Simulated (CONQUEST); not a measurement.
HfCo, 2 atoms in the cell. The structure is cubic, space group Pm-3m (No. 221). Conventional cell: a = 3.032 Å, b = 3.032 Å, c = 3.032 Å, α = 90.00°, β = 90.00°, γ = 90.00°. Hf (site symmetry m-3m) is surrounded by 8 Co at 2.63 Å. Co (site symmetry m-3m) has 8 Hf at 2.63 Å as nearest neighbours.  The cell isn't the ideal one: volume scaled by 0.88.

| Property | Result |
| --- | --- |
| Program | CONQUEST 1.3 |
| Task | single point |
| Functional | OLYP |
| Potentials or basis | PseudoDojo NC PBE, DZP, grid cutoff 120 Ha |
| k mesh | 6 × 6 × 6 |
| Occupations | fermi-dirac, width 0.027 eV |
| Spin | collinear spin, ferromagnetic start |
| Starting moments | [0.0, 2.0] μB |
| Solver | diagonalisation |
| SCF tolerance | 1e-06 |

Potentials or basis: PseudoDojo NC PBE, DZP, grid cutoff 120 Ha.

Launch:

```console
$ Conquest
```

Hardware: 1 thread of Intel(R) Xeon(R) Platinum 8488C (Sapphire Rapids), with other jobs on the host.

Problem. How long does it take, and how much memory?

Solution. Wall time 3.6 min on 1 thread of Intel(R) Xeon(R) Platinum 8488C (Sapphire Rapids), on a shared host, peak memory 0.7 GiB. Counts: scf iterations 16, k points 112, basis 38.
